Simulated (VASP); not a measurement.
# SnS2 (Berndtite-2T) (P-3m1) in VASP: further runs

The runs below take SnS2 (Berndtite-2T) through single point, with HSE06.

All numbers are computed with VASP 6.6.1; they aren't measurements. Logs are shortened: lines on timing, memory, paths and dates and some standing lists are left out, and cuts for length are marked.

**1. The structure**

It takes space group P-3m1 (No. 164, trigonal). Conventional cell: a = 3.639 Å, b = 3.639 Å, c = 5.868 Å, α = 90.00°, β = 90.00°, γ = 120.00°. Around Sn (site symmetry -3m) lie 6 S at 2.56 Å. Around S (site symmetry 3m) lie 3 Sn at 2.56 Å.

**2. Single point, HSE06**

POSCAR

```
SnS2
1.0
    3.6390000000      0.0000000000      0.0000000000
   -1.8195000000      3.1514664444      0.0000000000
    0.0000000000      0.0000000000      5.8680000000
Sn S
1 2
Direct
    0.0000000000      0.0000000000      0.0000000000
    0.6666666667      0.3333333333      0.7500000000
    0.3333333333      0.6666666667      0.2500000000
```

INCAR.step1

```
SYSTEM = SnS2
  ALGO = Normal
  EDIFF = 1E-5
  ENCUT = 400
  GGA = PE
  ISIF = 2
  ISMEAR = 0
  LASPH = .True.
  LCHARG = .False.
  LREAL = .False.
  LWAVE = .True.
  NBANDS = 21
  NELM = 100
  NKRED = 1
  PREC = Accurate
  SIGMA = 0.01
```

INCAR.step2

```
SYSTEM = SnS2
  ALGO = Normal
  EDIFF = 1E-6
  ENCUT = 400
  GGA = PE
  HFSCREEN = 0.2
  ISIF = 2
  ISMEAR = 0
  ISTART = 1
  LASPH = .True.
  LCHARG = .False.
  LHFCALC = .True.
  LREAL = .False.
  LWAVE = .False.
  NBANDS = 21
  NELM = 100
  NKRED = 1
  PREC = Accurate
  PRECFOCK = Low
  SIGMA = 0.01
```

KPOINTS

```
k-points
0
Gamma
  4 4 3
  0 0 0
```

Potentials or basis: VASP PAW PBE potentials, release 64 (Sn_d, S).

The run is started by

```bash
$ cat potpaw_PBE.64/Sn_d/POTCAR potpaw_PBE.64/S/POTCAR > POTCAR
$ cp INCAR.step1 INCAR
$ mpirun -np 1 vasp_std > vasp.out
$ cp INCAR.step2 INCAR
$ mpirun -np 1 vasp_std > vasp.out
```

OUTCAR:

```text
SYSTEM = SnS2
   EDIFF = 1E-6
   ENCUT = 400
   GGA = PE
   HFSCREEN = 0.2
   ISIF = 2
   ISMEAR = 0
   ISTART = 1
   LASPH = .True.
   LHFCALC = .True.
   LREAL = .False.
   NELM = 100
   NKRED = 1
   PREC = Accurate
   PRECFOCK = Low

 Found      9 irreducible k-points:

 Following reciprocal coordinates:
            Coordinates               Weight
  0.000000  0.000000  0.000000      1.000000
  0.250000  0.000000  0.000000      6.000000
  0.500000  0.000000  0.000000      3.000000
  0.250000  0.250000  0.000000      6.000000
  0.000000  0.000000  0.333333      2.000000
  0.250000  0.000000  0.333333      6.000000
   k-points           NKPTS =      9   k-points in BZ     NKDIM =     48   number of bands    NBANDS=     21
   number of dos      NEDOS =    301   number of ions     NIONS =      3
   total plane-waves  NPLWV =  23040
   dimension x,y,z NGX =    24 NGY =   24 NGZ =   40
   dimension x,y,z NGXF=    48 NGYF=   48 NGZF=   80
   ions per type =               1   2
   NGX,Y,Z   is equivalent  to a cutoff of  10.96, 10.96, 11.33 a.u.
   NGXF,Y,Z  is equivalent  to a cutoff of  21.93, 21.93, 22.66 a.u.
 SYSTEM =  SnS2
   PREC   = accura    normal or accurate (medium, high low for compatibility)
   ISTART =      1    job   : 0-new  1-cont  2-samecut
   ICHARG =      0    charge: 1-file 2-atom 10-const
   ISPIN  =      1    spin polarized calculation?
   LNONCOLLINEAR =      F non collinear calculations
   LSORBIT =      F    spin-orbit coupling
   LASPH  =      T    aspherical Exc in radial PAW
   ENCUT  =  400.0 eV  29.40 Ry    5.42 a.u.   5.93  5.93  9.57*2*pi/ulx,y,z
   NELM   =    100;   NELMIN=  2; NELMDL=  0     # of ELM steps
   EDIFF  = 0.1E-05   stopping-criterion for ELM
   LREAL  =      F    real-space projection
   EDIFFG = 0.1E-04   stopping-criterion for IOM
   NSW    =      0    number of steps for IOM
   IBRION =     -1    ionic relax: 0-MD 1-quasi-New 2-CG
   NFREE  =      0    steps in history (QN), initial steepest desc. (CG)
   ISIF   =      2    stress and relaxation
   ISYM   =      3    0-nonsym 1-usesym 2-fastsym
   POTIM  = 0.5000    time-step for ionic-motion
   TEBEG  =    0.0;   TEEND  =   0.0 temperature during run
   PSTRESS=    0.0 pullay stress
   NELECT =      26.0000    total number of electrons
   NUPDOWN=      -1.0000    fix difference up-down
   EMIN   =  10.00;   EMAX   =-10.00  energy-range for DOS
   EFERMI =   0.00;   METHOD = LEGACY
   ISMEAR =     0;   SIGMA  =   0.01  broadening in eV -4-tet -1-fermi 0-gaus
   EFERMI_NEDOS =   21; number of points for ismear=-14 and -15
   IALGO  =     38    algorithm
   IMIX   =      1    mixing-type and parameters
     AMIX     =   0.40;   BMIX     =  1.00
     AMIX_MAG =   1.60;   BMIX_MAG =  1.00
  volume/ion in A,a.u.               =      22.43       151.38
  Fermi-wavevector in a.u.,A,eV,Ry     =   1.192352  2.253218 19.343434  1.421702
  Thomas-Fermi vector in A             =   2.328392
   LORBIT       =      0    0 simple, 1 ext, 2 COOP (PROOUT), +10 PAW based schemes
   GGA     = PE    functional components
   LHFCALC =     T    Hartree Fock is set to
   PRECFOCK=low       Normal, Fast or Accurate (Low or Medium for compatibility)
   ENCUT4O =  -1.0   cutoff for four orbital integrals eV
   NKREDX  =     1    reduce k-point grid by
   NKREDY  =     1    reduce k-point grid by
   NKREDZ  =     1    reduce k-point grid by
   AEXX    =    0.2500 exact exchange contribution
   HFSCREEN=    0.2000 screening length (either q_TF or 0.3 A-1)
   HFSCREENC=   0.2000 screening length for correlation (either q_TF or 0.3 A-1)
   ENCUTFOCK=  -1.0 apply spherical cutoff to Coloumb kernel
   IVDW    =     0    specifies the selected vdW correction
   LEPSILON=     F    determine dielectric tensor
   LRPA    =     F    only Hartree local field effects (RPA)
 non-spin polarized calculation
 Gauss-broadening in eV      SIGMA  =   0.01
  energy-cutoff  :      400.00
  volume of cell :       67.30
 maximum number of plane-waves:      1237
 NGX is ok and might be reduce to    24
  NGX = 14; NGY = 14; NGZ = 24

 number of electron      25.9999997 magnetization

 Free energy of the ion-electron system (eV)
  ---------------------------------------------------
  ext. energy  EPLUGINS =         0.00000000
  ---------------------------------------------------
  free energy    TOTEN  =       -16.15962354 eV

  energy without entropy =      -16.15962354  energy(sigma->0) =      -16.15962354

 E-fermi :   4.2019     XC(G=0):  -7.9993

 val. band max:        4.1507157373   @ k =   0.0000   0.0000   0.0000
 cond. band min:       6.5017394045   @ k =   0.5000   0.0000   0.3333
 fundamental gap:      2.3510236672
 Fermi energy:         4.2019354238

 k-point     1 :       0.0000    0.0000    0.0000
  band No.  band energies     occupation
      1     -18.7396      2.00000
      2     -18.7396      2.00000
      3     -18.6781      2.00000
      4     -18.6499      2.00000
      5     -18.6499      2.00000
      6     -11.0549      2.00000
[... 13 lines left out ...]
     20      14.9276      0.00000
     21      16.1776      0.00000

 k-point     2 :       0.2500    0.0000    0.0000
  band No.  band energies     occupation
      1     -18.7845      2.00000
      2     -18.7186      2.00000
      3     -18.6714      2.00000
      4     -18.6461      2.00000
      5     -18.6363      2.00000
      6     -10.3121      2.00000
[... 13 lines left out ...]
     20      15.6887      0.00000
     21      15.7812      0.00000

 k-point     3 :       0.5000    0.0000    0.0000
  band No.  band energies     occupation
      1     -18.8327      2.00000
      2     -18.7117      2.00000
      3     -18.6865      2.00000
      4     -18.6170      2.00000
      5     -18.6080      2.00000
      6      -8.9610      2.00000
[... 13 lines left out ...]
     20      16.5529      0.00000
     21      19.0430      0.00000

 k-point     4 :       0.2500    0.2500    0.0000
  band No.  band energies     occupation
      1     -18.7984      2.00000
      2     -18.7405      2.00000
      3     -18.6620      2.00000
      4     -18.6428      2.00000
      5     -18.6141      2.00000
      6      -9.0893      2.00000
[... 13 lines left out ...]
     20      15.7986      0.00000
     21      17.7323      0.00000

 k-point     5 :       0.0000    0.0000    0.3333
  band No.  band energies     occupation
      1     -18.7396      2.00000
      2     -18.7396      2.00000
      3     -18.6779      2.00000
      4     -18.6499      2.00000
      5     -18.6499      2.00000
      6     -10.9137      2.00000
[... 13 lines left out ...]
     20      14.4498      0.00000
     21      15.2816      0.00000

 k-point     6 :       0.2500    0.0000    0.3333
  band No.  band energies     occupation
      1     -18.7847      2.00000
      2     -18.7187      2.00000
      3     -18.6714      2.00000
      4     -18.6460      2.00000
      5     -18.6363      2.00000
      6     -10.1797      2.00000
[... 13 lines left out ...]
     20      15.5382      0.00000
     21      16.1008      0.00000

 [... further k-points ...]

------------------------ aborting loop because EDIFF is reached ----------------------------------------

  FORCE on cell =-STRESS in cart. coord.  units (eV):
  Direction    XX          YY          ZZ          XY          YZ          ZX
  --------------------------------------------------------------------------------------
  -------------------------------------------------------------------------------------
  Total        0.6279327      0.6279327      0.1822325      0.0000000     -0.0000000     -0.0000000
  in kB       14.9499183     14.9499183      4.3386191      0.0000000     -0.0000000     -0.0000000
  external PRESSURE =      11.4128186 kB  Pullay stress =       0.0000000 kB

 VOLUME and BASIS-vectors are now :
 -----------------------------------------------------------------------------
  energy-cutoff  :      400.00
  volume of cell :       67.30
      direct lattice vectors                 reciprocal lattice vectors
     3.639000000  0.000000000  0.000000000     0.274800769  0.158656298  0.000000000
    -1.819500000  3.151466444  0.000000000     0.000000000  0.317312596  0.000000000
     0.000000000  0.000000000  5.868000000     0.000000000  0.000000000  0.170415815

 POSITION                                       TOTAL-FORCE (eV/Angst)
 -----------------------------------------------------------------------------------
      0.00000      0.00000      0.00000        -0.000000     -0.000000      0.000000
      1.81950      1.05049      4.40100         0.000000      0.000000      0.294282
     -0.00000      2.10098      1.46700         0.000000     -0.000000     -0.294282
 -----------------------------------------------------------------------------------
    total drift:                                0.000004     -0.000002      0.000004

  FREE ENERGIE OF THE ION-ELECTRON SYSTEM (eV)
  ---------------------------------------------------
  free  energy   TOTEN  =       -16.1596235416 eV

  energy  without entropy=      -16.1596235416  energy(sigma->0) =      -16.15962354
```

OUTCAR.step1:

```text
SYSTEM = SnS2
   EDIFF = 1E-5
   ENCUT = 400
   GGA = PE
   ISIF = 2
   ISMEAR = 0
[... 258 lines left out ...]
      0.00000      0.00000      0.00000        -0.000000     -0.000000      0.000000
      1.81950      1.05049      4.40100         0.000000      0.000000     -0.188358
     -0.00000      2.10098      1.46700         0.000000      0.000000      0.188358
 -----------------------------------------------------------------------------------
    total drift:                               -0.000000      0.000000      0.000000

  FREE ENERGIE OF THE ION-ELECTRON SYSTEM (eV)
  ---------------------------------------------------
  free  energy   TOTEN  =       -13.0614430210 eV

  energy  without entropy=      -13.0614430210  energy(sigma->0) =      -13.06144302
```

OSZICAR.step1:

```text
N       E                     dE             d eps       ncg     rms          rms(c)
DAV:   1     0.193391874854E+03    0.19339E+03   -0.10740E+04   398   0.122E+03
DAV:   2     0.828037855436E+01   -0.18511E+03   -0.17677E+03   422   0.372E+02
DAV:   3    -0.128120208545E+02   -0.21092E+02   -0.20846E+02   446   0.106E+02
DAV:   4    -0.135632207802E+02   -0.75120E+00   -0.74968E+00   453   0.224E+01
DAV:   5    -0.135873854264E+02   -0.24165E-01   -0.24163E-01   552   0.388E+00    0.887E+00
DAV:   6    -0.130887974081E+02    0.49859E+00   -0.94888E-01   555   0.101E+01    0.635E+00
DAV:   7    -0.130614667360E+02    0.27331E-01   -0.30139E-01   485   0.335E+00    0.211E+00
DAV:   8    -0.130609467502E+02    0.51999E-03   -0.29609E-02   526   0.163E+00    0.656E-01
DAV:   9    -0.130613963996E+02   -0.44965E-03   -0.28653E-03   443   0.388E-01    0.174E-01
DAV:  10    -0.130613840803E+02    0.12319E-04   -0.35969E-04   483   0.126E-01    0.753E-02
DAV:  11    -0.130614430035E+02   -0.58923E-04   -0.81952E-05   428   0.532E-02    0.234E-02
DAV:  12    -0.130614430210E+02   -0.17444E-07   -0.31540E-06   314   0.121E-02
   1 F= -.13061443E+02 E0= -.13061443E+02  d E =-.423382E-33
```

Run time: 93 s. Hardware: 1 thread of Intel Xeon 6975P-C (Granite Rapids), shared host; peak memory 0.26 GiB.

These settings aren't checked as converged: the numbers below hold their error.

Results:

```
Free energy            : -16.1596 eV
Pressure               : 1.1 GPa
Largest force          : 0.294 eV/Å
Band gap on the k mesh : 2.35 eV, indirect (least direct gap 2.87 eV)
```

Caveat: the k mesh is coarse (spacing up to 0.50 Å⁻¹), so the values aren't converged, least of all with exact exchange; the PAW data sets were made with another functional, which shifts forces and pressure a little; spin-orbit coupling is left out, which moves the levels of the heavy elements; an odd mesh through Γ misses points on the zone boundary, where band edges often lie; this functional lacks dispersion, which binds the layers, so the pressure and a relaxed spacing across them are unreliable.

**3. Single point, HSE06**

POSCAR is that of step 2.

INCAR.step1 is that of step 2.

INCAR.step2: that of step 2 with these lines changed.

```diff
@@ -18,3 +18,3 @@
   PREC = Accurate
-  PRECFOCK = Low
+  PRECFOCK = Accurate
   SIGMA = 0.01
```

KPOINTS is that of step 2.

Potentials or basis: VASP PAW PBE potentials, release 64 (Sn_d, S).

The run is started by

```bash
$ cat potpaw_PBE.64/Sn_d/POTCAR potpaw_PBE.64/S/POTCAR > POTCAR
$ cp INCAR.step1 INCAR
$ mpirun -np 1 vasp_std > vasp.out
$ cp INCAR.step2 INCAR
$ mpirun -np 1 vasp_std > vasp.out
```

OUTCAR:

```text
SYSTEM = SnS2
   EDIFF = 1E-6
   ENCUT = 400
   GGA = PE
   HFSCREEN = 0.2
   ISIF = 2
   ISMEAR = 0
   ISTART = 1
   LASPH = .True.
   LHFCALC = .True.
   LREAL = .False.
   NELM = 100
   NKRED = 1
   PREC = Accurate
   PRECFOCK = Accurate

 Found      9 irreducible k-points:

 Following reciprocal coordinates:
            Coordinates               Weight
  0.000000  0.000000  0.000000      1.000000
  0.250000  0.000000  0.000000      6.000000
  0.500000  0.000000  0.000000      3.000000
  0.250000  0.250000  0.000000      6.000000
  0.000000  0.000000  0.333333      2.000000
  0.250000  0.000000  0.333333      6.000000
   k-points           NKPTS =      9   k-points in BZ     NKDIM =     48   number of bands    NBANDS=     21
   number of dos      NEDOS =    301   number of ions     NIONS =      3
   total plane-waves  NPLWV =  23040
   dimension x,y,z NGX =    24 NGY =   24 NGZ =   40
   dimension x,y,z NGXF=    48 NGYF=   48 NGZF=   80
   ions per type =               1   2
   NGX,Y,Z   is equivalent  to a cutoff of  10.96, 10.96, 11.33 a.u.
   NGXF,Y,Z  is equivalent  to a cutoff of  21.93, 21.93, 22.66 a.u.
 SYSTEM =  SnS2
[... 62 lines left out ...]
  free energy    TOTEN  =       -16.16189942 eV

  energy without entropy =      -16.16189942  energy(sigma->0) =      -16.16189942

 E-fermi :   4.2022     XC(G=0):  -7.9993

 val. band max:        4.1509300569   @ k =   0.0000   0.0000   0.0000
 cond. band min:       6.5015787668   @ k =   0.5000   0.0000   0.3333
 fundamental gap:      2.3506487099
 Fermi energy:         4.2022056446

 k-point     1 :       0.0000    0.0000    0.0000
  band No.  band energies     occupation
      1     -18.7391      2.00000
      2     -18.7391      2.00000
      3     -18.6767      2.00000
      4     -18.6488      2.00000
      5     -18.6488      2.00000
      6     -11.0549      2.00000
[... 133 lines left out ...]
     20      15.5382      0.00000
     21      16.1007      0.00000

 [... further k-points ...]

------------------------ aborting loop because EDIFF is reached ----------------------------------------

  FORCE on cell =-STRESS in cart. coord.  units (eV):
  Direction    XX          YY          ZZ          XY          YZ          ZX
  --------------------------------------------------------------------------------------
  -------------------------------------------------------------------------------------
  Total        0.6386934      0.6386934      0.1218175      0.0000000      0.0000000     -0.0000000
  in kB       15.2061103     15.2061103      2.9002490      0.0000000      0.0000000     -0.0000000
  external PRESSURE =      11.1041566 kB  Pullay stress =       0.0000000 kB

 VOLUME and BASIS-vectors are now :
 -----------------------------------------------------------------------------
  energy-cutoff  :      400.00
  volume of cell :       67.30
      direct lattice vectors                 reciprocal lattice vectors
     3.639000000  0.000000000  0.000000000     0.274800769  0.158656298  0.000000000
    -1.819500000  3.151466444  0.000000000     0.000000000  0.317312596  0.000000000
     0.000000000  0.000000000  5.868000000     0.000000000  0.000000000  0.170415815

 POSITION                                       TOTAL-FORCE (eV/Angst)
 -----------------------------------------------------------------------------------
      0.00000      0.00000      0.00000        -0.000000     -0.000000      0.000000
      1.81950      1.05049      4.40100        -0.000000      0.000000      0.292751
     -0.00000      2.10098      1.46700         0.000000      0.000000     -0.292751
 -----------------------------------------------------------------------------------
    total drift:                                0.000003     -0.000001      0.000002

  FREE ENERGIE OF THE ION-ELECTRON SYSTEM (eV)
  ---------------------------------------------------
  free  energy   TOTEN  =       -16.1618994231 eV

  energy  without entropy=      -16.1618994231  energy(sigma->0) =      -16.16189942
```

OSZICAR.step1:

```text
N       E                     dE             d eps       ncg     rms          rms(c)
DAV:   1     0.193391874854E+03    0.19339E+03   -0.10740E+04   398   0.122E+03
DAV:   2     0.828037855436E+01   -0.18511E+03   -0.17677E+03   422   0.372E+02
DAV:   3    -0.128120208545E+02   -0.21092E+02   -0.20846E+02   446   0.106E+02
DAV:   4    -0.135632207802E+02   -0.75120E+00   -0.74968E+00   453   0.224E+01
DAV:   5    -0.135873854264E+02   -0.24165E-01   -0.24163E-01   552   0.388E+00    0.887E+00
DAV:   6    -0.130887974081E+02    0.49859E+00   -0.94888E-01   555   0.101E+01    0.635E+00
DAV:   7    -0.130614667360E+02    0.27331E-01   -0.30139E-01   485   0.335E+00    0.211E+00
DAV:   8    -0.130609467502E+02    0.51999E-03   -0.29609E-02   526   0.163E+00    0.656E-01
DAV:   9    -0.130613963996E+02   -0.44965E-03   -0.28653E-03   443   0.388E-01    0.174E-01
DAV:  10    -0.130613840803E+02    0.12319E-04   -0.35969E-04   483   0.126E-01    0.753E-02
DAV:  11    -0.130614430035E+02   -0.58923E-04   -0.81952E-05   428   0.532E-02    0.234E-02
DAV:  12    -0.130614430210E+02   -0.17444E-07   -0.31540E-06   314   0.121E-02
   1 F= -.13061443E+02 E0= -.13061443E+02  d E =-.423382E-33
```

It took 6.4 min on 1 thread of Intel Xeon 6975P-C (Granite Rapids), shared host; peak memory 0.26 GiB.

The run converged, but some of its settings lie outside the range that counts as converged, so its numbers aren't taken as properties of the crystal.

Results:

```yaml
Free_energy: -16.1619 eV
Pressure: 1.1 GPa
Largest_force: 0.293 eV/Å
Band_gap_on_the_k_mesh: 2.35 eV, indirect (least direct gap 2.87 eV)
```

Caveat: the k mesh is coarse (spacing up to 0.50 Å⁻¹), so the values aren't converged, least of all with exact exchange; the PAW data sets were made with another functional, which shifts forces and pressure a little; spin-orbit coupling is left out, which moves the levels of the heavy elements; an odd mesh through Γ misses points on the zone boundary, where band edges often lie; this functional lacks dispersion, which binds the layers, so the pressure and a relaxed spacing across them are unreliable.

**4. Single point, HSE06**

POSCAR is that of step 3.

INCAR.step1: that of step 3 with these lines changed.

```diff
@@ -3,3 +3,3 @@
   EDIFF = 1E-5
-  ENCUT = 400
+  ENCUT = 280
   GGA = PE
```

INCAR.step2: that of step 3 with these lines changed.

```diff
@@ -3,3 +3,3 @@
   EDIFF = 1E-6
-  ENCUT = 400
+  ENCUT = 280
   GGA = PE
@@ -18,3 +18,3 @@
   PREC = Accurate
-  PRECFOCK = Accurate
+  PRECFOCK = Fast
   SIGMA = 0.01
```

KPOINTS

```
k-points
0
Gamma
  6 6 3
  0 0 0
```

The run is started by

```bash
$ cat potpaw_PBE.64/Sn_d/POTCAR potpaw_PBE.64/S/POTCAR > POTCAR
$ cp INCAR.step1 INCAR
$ mpirun -np 1 vasp_std > vasp.out
$ cp INCAR.step2 INCAR
$ mpirun -np 1 vasp_std > vasp.out
```

Run time: 4.7 min. Hardware: 1 thread of Intel Xeon 6975P-C (Granite Rapids), shared host; peak memory 0.24 GiB.

These settings aren't checked as converged: the numbers below hold their error.

What came out:

* Free energy: -16.2102 eV
* Largest force: 0.261 eV/Å
* Band gap on the k mesh: 2.35 eV, indirect (least direct gap 2.87 eV)

Caveat: the cutoff is under 1.25 times the usual one of these potentials, so pressure, stress and relaxed cells hold a basis-set (Pulay) error; the PAW data sets were made with another functional, which shifts forces and pressure a little; spin-orbit coupling is left out, which moves the levels of the heavy elements; an odd mesh through Γ misses points on the zone boundary, where band edges often lie; this functional lacks dispersion, which binds the layers, so the pressure and a relaxed spacing across them are unreliable.
